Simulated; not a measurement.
Input and command of a calculation (plane waves; scalar-relativistic PAW potentials unless the input names others):

```yaml
crystal:
  lattice:
    - [3.1452452904, 0.0, 0.0]
    - [-1.5726226452, 2.7238623226, 0.0]
    - [0.0, 0.0, 11.5463407215]
  atoms:
    - { symbol: Ta, position: [0.0, 0.0, 0.25] }
    - { symbol: Ta, position: [0.0, 0.0, 0.75] }
    - { symbol: S, position: [0.3333333333, 0.6666666667, 0.1108575316] }
    - { symbol: S, position: [0.6666666667, 0.3333333333, 0.6108575316] }
    - { symbol: S, position: [0.6666666667, 0.3333333333, 0.8891424684] }
    - { symbol: S, position: [0.3333333333, 0.6666666667, 0.3891424684] }
basis:
  ecutwfc: 420
  ecutrho_ratio: 9
kpoints:
  mp_grid: { grid: [12, 12, 4] }
hamiltonian:
  xc: pbesol
scf:
  occupations: { method: gaussian, width: 0.1 }
output:
  forces: true
  eigenvalues: true
  stress: true
```

```bash
dft run input.yaml --threads 1 --pin off --max-ram 2560MiB --backend cpu --events-out ev --progress --plain --runs-dir out
```

Abridged log:
```
Pseudopotentials: kind: paw
Pseudopotential: Ta, paw, valence charge 13, recommended cutoff 420 eV (normal)
Pseudopotential: S, paw, valence charge 6, recommended cutoff 420 eV (normal)
Functional definition: PBEsol
Crystal: 6 atoms, lattice volume = 98.920 Å³
Basis set: ecut = 420 eV, 1899 PW (Γ), exchange–correlation on 64×64×240 points (8 copies of the dense FFT grid, shifted against one another)
Bands: 31, of which v1, the nominal top of the filled ones, is band 25 counted from 1 (24 counted from 0)
Symmetry: 24 space group operations
Space group: P63/mmc (ITA 194), of the structure as read, at distance tolerance 4.6e-5 Å
k-points: 57 of 576
Initial density: superposition of atomic densities (neutral atoms: chi_scale 0, normalization atom), corrected by the library's trained network
Initial wavefunctions: pseudopotential atomic-orbital guess
Functional: x = pbesol(κ = 0.804, μ = 0.12345679), c = pbesol(β = 0.046)
SCF iter   1: F=—  HF=-23158.850798 eV  |F-HF|=—  |Δ(HF+E_count)|=         —  Δρ=6.45e-3  dr2=4.12e-2  ethr=1.77e-3  ⟨swp⟩=5.6  Hψ=8039  notcnv=0  defer=5
SCF iter   2: F=—  HF=-23158.847981 eV  |F-HF|=—  |Δ(HF+E_count)|=   2.82e-3  Δρ=3.69e-3  dr2=1.29e-2  ethr=8.24e-5  ⟨swp⟩=1.0  Hψ=2223  notcnv=0  defer=12
SCF iter   3: F=—  HF=-23158.847089 eV  |F-HF|=—  |Δ(HF+E_count)|=   8.92e-4  Δρ=5.45e-4  dr2=1.06e-3  ethr=2.58e-5  ⟨swp⟩=2.1  Hψ=2440  notcnv=0  defer=12
SCF iter   4: F=—  HF=-23158.846990 eV  |F-HF|=—  |Δ(HF+E_count)|=   9.86e-5  Δρ=1.64e-4  dr2=3.28e-5  ethr=2.11e-6  ⟨swp⟩=2.0  Hψ=2425  notcnv=0  defer=12
SCF iter   5: F=—  HF=-23158.847005 eV  |F-HF|=—  |Δ(HF+E_count)|=   1.52e-5  Δρ=6.09e-5  dr2=3.69e-6  ethr=6.56e-8  ⟨swp⟩=2.1  Hψ=2557  notcnv=0  defer=12
SCF iter   6: F=—  HF=-23158.847008 eV  |F-HF|=—  |Δ(HF+E_count)|=   2.81e-6  Δρ=1.15e-5  dr2=1.68e-7  ethr=7.38e-9  ⟨swp⟩=2.0  Hψ=2649  notcnv=0  defer=12
SCF iter   7: F=-23158.847008 eV  HF=-23158.847008 eV  |F-HF|=2.28e-9  |Δ(HF+E_count)|=   1.14e-7  Δρ=2.36e-6  dr2=7.98e-9  ethr=2.00e-10  ⟨swp⟩=9.2  Hψ=7409  notcnv=0
SCF 1 converged in 7 iterations: F = -23158.847008 eV  dr2 = 7.98e-9
SCF converged after 7 iterations
Free energy (F): -23158.847008 eV
Harris-Foulkes:  -23158.847008 eV  (|F-HF|=2.28e-9)
Internal energy: -23158.825049 eV  (E = F + TS)
E sigma→0 (E₀):  -23158.836028 eV
Entropy (-TS):   -0.021959 eV (-3.660 meV/atom)
Fermi energy:    12.087731 eV
--- Forces (eV/Å), atoms counted from 1 ---
  atom   1  Ta     0.00000000     0.00000000     0.00000000
  atom   2  Ta     0.00000000     0.00000000     0.00000000
  atom   3  S      0.00000000     0.00000000    -0.00005654
  atom   4  S      0.00000000     0.00000000    -0.00005654
  atom   5  S      0.00000000     0.00000000     0.00005654
  atom   6  S      0.00000000     0.00000000     0.00005654
--- Stress (GPa, compression-positive) ---
       14.783619       0.000000       0.000000
        0.000000      14.783619       0.000000
        0.000000       0.000000       3.051279
  P = ⅓ Tr σ = 10.8728 GPa (108.728 kbar)
```

Apart from outputs, empty bands and the relaxation, which only the reference makes, the input differs from a reference run on usual settings in basis.ecutrho_ratio: not typed → 9. The reference, at the same geometry, ended its own course with pressure 10.87 GPa, largest force 0.000 eV/Å, no gap on the mesh. This run converged in 7 SCF iterations with an energy at zero smearing within 0.01 meV/atom of the reference's, pressure 10.87 GPa, largest force 0.000 eV/Å, no gap on the mesh.

It took 7.1 s on 1 thread of Arm Neoverse V2, with other jobs on the host, peak memory 0.5 GiB.